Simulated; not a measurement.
The system is AgAu.

```
Au Ag
1.0
     2.93517    0.00000    0.00000
    -1.46758    2.54193    0.00000
     0.00000    0.00000    4.69691
Au Ag
1 1
Direct
  0.66667 0.33333 0.00000
  0.00000 0.00000 0.50000
```

The cell comes from a database or a generator and needn't be the stable form of this composition.

Base run:

* Program: an electronic-structure code
* Functional: PBEsol
* Potentials or basis: all-electron LAPW, scalar-relativistic
* Cutoff: 242 eV
* Density cutoff: 969 eV
* Basis error allowed: 0.001 eV/atom
* k mesh: 10 × 10 × 6
* Occupations: fermi-dirac, width 0.05 eV
* Spin: no spin polarisation

Its results: pressure -4.9 GPa.

**Question.** After a change of settings the same cell gave: pressure -0.3 GPa. Which change was it?
A. functional from PBEsol to r2SCAN
B. functional from PBEsol to LDA
C. k mesh from 10 × 10 × 6 to 8 × 8 × 4

**Answer.** A.

Not every run made on this cell is shown here.

Cost: 4 timed runs behind this (inputs of 2 atoms) needed 32 to 63 s of wall time each, on one thread of Arm Neoverse V2 or Intel Xeon at 2.5 GHz (Skylake/Cascade Lake). The hosts were shared with other jobs. The program was a development build.
